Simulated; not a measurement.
## AlBO3: ¹⁷O NMR of the central transition

Cell: an entry of the Crystallography Open Database (COD), ions relaxed with PBE at fixed cell.

```cif
data_AlBO3
_symmetry_space_group_name_H-M 'R-3c:H'
_symmetry_Int_Tables_number 167
_cell_length_a 4.4638
_cell_length_b 4.4638
_cell_length_c 13.7450
_cell_angle_alpha 90.000
_cell_angle_beta 90.000
_cell_angle_gamma 120.000
loop_
_atom_site_label
_atom_site_type_symbol
_atom_site_symmetry_multiplicity
_atom_site_Wyckoff_symbol
_atom_site_fract_x
_atom_site_fract_y
_atom_site_fract_z
Al Al 6 b 0.0000 0.0000 0.0000
B B 6 a 0.0000 0.0000 0.2500
O O 18 e 0.0242 0.6667 0.9167
```

One atom of each set is listed; the run and its k-mesh use a cell of 10 atoms with edges of 5.26, 5.26, 5.26 Å.

All values are calculated (DFT, PBE, plane waves and PAW, scalar-relativistic, 420 eV cutoff, Γ-centred 5×5×5 k-points, Fermi–Dirac smearing 0.02 eV), not measured.

¹⁷O has I = 5/2 and Q = -25.58 mb (Pyykkö 2018); at 28.2 T its Larmor frequency is ν₀ = 162.8 MHz. Only the quadrupole interaction is simulated: positions count from each site's isotropic chemical shift, and J coupling is left out, as are shift anisotropy and dipolar coupling, which fast spinning averages.

Simulated pattern of one O site (fast magic-angle spinning, Gaussian broadening 0.09 kHz):

```csv
offset (kHz),height
-2.516,0
-2.405,5
-2.295,9
-2.185,9
-2.075,10
-1.965,10
-1.855,19
-1.745,34
-1.634,39
-1.524,45
-1.414,67
-1.304,100
-1.194,77
-1.084,69
-0.974,69
-0.864,73
-0.753,89
-0.643,96
-0.533,71
-0.423,60
-0.313,53
-0.203,47
-0.093,17
0.017,0
```

Question: Which |C_Q| and η does the pattern imply?

Answer: The pattern spans 2.30 kHz before broadening and its centre of gravity is at -0.993 kHz, which fixes P_Q; the places of the horns and steps fix η. That gives P_Q = 5.19 MHz, |C_Q| = 5.04 MHz and η = 0.43. The sign of C_Q can't be read from the pattern.

At this cell the PBE pressure is 7 GPa, so with PBE the cell would grow if it were relaxed.

The run behind this (10 atoms in its input) took 7.5 s of wall time on one thread of Arm Neoverse V1, with a peak memory of 0.39 GiB. Command: `dft run input.yaml --threads 1 --pin off --max-ram 3072MiB --backend cpu --events-out ev --progress --plain --runs-dir out`. The host was shared with other jobs. The program was a development build.
